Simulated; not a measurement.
Here is a calculation.

input.yaml

```yaml
crystal:
  lattice:
    - [0.0, 2.849, 2.849]
    - [2.849, 0.0, 2.849]
    - [2.849, 2.849, 0.0]
  atoms:
    - { symbol: Yb, position: [0.0, 0.0, 0.0], spin: 1.0 }
    - { symbol: As, position: [0.5, 0.5, 0.5] }
hamiltonian:
  xc: pbe
  pseudopotentials: { kind: paw }
  hubbard: { sites: [{ species: Yb, l: f, u_eff: 4.0 }] }
magnetization:
  spin_polarized: true
kpoints:
  mp_grid: { grid: [8, 8, 8] }
  band_path:
    path:
      - [[0.0, 0.0, 0.0], [0.5, 0.0, 0.5], [0.5, 0.25, 0.75], [0.375, 0.375, 0.75], [0.0, 0.0, 0.0], [0.5, 0.5, 0.5], [0.625, 0.25, 0.625], [0.5, 0.25, 0.75], [0.5, 0.5, 0.5], [0.375, 0.375, 0.75]]
      - [[0.625, 0.25, 0.625], [0.5, 0.0, 0.5]]
    npoints: 14
scf:
  occupations: { method: fermi_dirac, width: 0.05 }
  n_extra_bands: 6
output:
  forces: true
  stress: true
  eigenvalues: true
  fatbands: false
  write_density: true
  write_potential: true
  elf: true
  volumetric_format: npy
```

Potentials or basis: built-in PAW.

Command:

```console
$ dft run input.yaml --threads 2 --pin off --max-ram 5120MiB --backend cpu --events-out ev --progress --plain --runs-dir out
```

(1) Predict the band gap on the k mesh.

(2) What does it give for the net moment?

(3) Predict the absolute moment.

Results:

(1) none (metal or under the smearing width).

(2) 0.00 μB per cell.

(3) 0.00 μB per cell.

Caveat: the magnetic or orbital state may not be the lowest; spin-orbit coupling is left out, which moves the levels of the heavy elements.

Time and hardware: the PBE+U band structure behind this (2 atoms in its input) took 30 s of wall time on 2 threads of AMD EPYC 7B13 (Zen 3), with a peak memory of 0.56 GiB. The host was shared with other jobs. The program was a development build.
